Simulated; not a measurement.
A crystal relaxed with r2SCAN has space group P-3m1 (No. 164) and a = 5.826 Å, c = 4.773 Å.

| atom | site | x | y | z |
| --- | --- | --- | --- | --- |
| Rb | 2d | 0.3333 | 0.6667 | 0.6988 |
| Ge | 1a | 0.0000 | 0.0000 | 0.0000 |
| Xx | 6i | 0.1481 | 0.8519 | 0.2132 |

r2SCAN gives an indirect gap of 7.25 eV, from k = (-0.083, 0.083, 0.271) to Γ; the least direct gap is 7.26 eV at Γ. Least and direct gap differ so little that the kind isn't settled. HSE06 gives an indirect gap of 8.69 eV, from k = (-0.083, 0.083, 0.271) to Γ; the least direct gap is 8.71 eV at Γ. Least and direct gap differ so little that the kind isn't settled. Meshes: r2SCAN 6×6×6, HSE06 6×6×4. r2SCAN's ε∞ is 2.1 along x and y, 2.0 along z.

Question: Which element is Xx?
A. I
B. H
C. F
D. Cl

Answer: C. Xx is F: a 9-atom cell of Rb2GeF6 started from a crystallographic database. Around Rb lie 12 F at 2.95–3.09 Å; around Ge lie 6 F at 1.81 Å; around F lie 1 Ge at 1.81 Å and 4 Rb at 2.95–3.09 Å.

No spin polarisation and no zero-point or thermal motion.

The runs are scalar-relativistic, without spin-orbit coupling.

Where an edge lies off the special points, it is a point of the mesh or the k point where a search put PBE's edge or least direct gap, reused for the other functionals, whose own edges may lie a little apart.

Coordinates of k points refer to the reciprocal vectors of the primitive cell of the runs.

The meshes of the hybrids are coarse, so their gaps aren't converged to the digits shown.

For a response run the program warns that the ground state's bands aren't all converged, so ε∞ carries an extra error.

Time and hardware: 7 timed runs behind this (inputs of 9 atoms) took 8.5 s to 2.2 min of wall time each (median 39 s), on 2 threads of AMD EPYC 7R13 (Zen 3), plus one NVIDIA H100 GPU for 3 of the runs. Of these: PBE band structure, 8.5 s on 2 threads; r2SCAN single point, 9.4 s on 2 threads; r2SCAN relaxation, 39 s on 2 threads; PBE relaxation, 39 s on 2 threads; HSE06 single point, 2.2 min on one NVIDIA H100 GPU, with 2 threads. Each time covers all that its run computed. The hosts were shared, and the program was a development build.
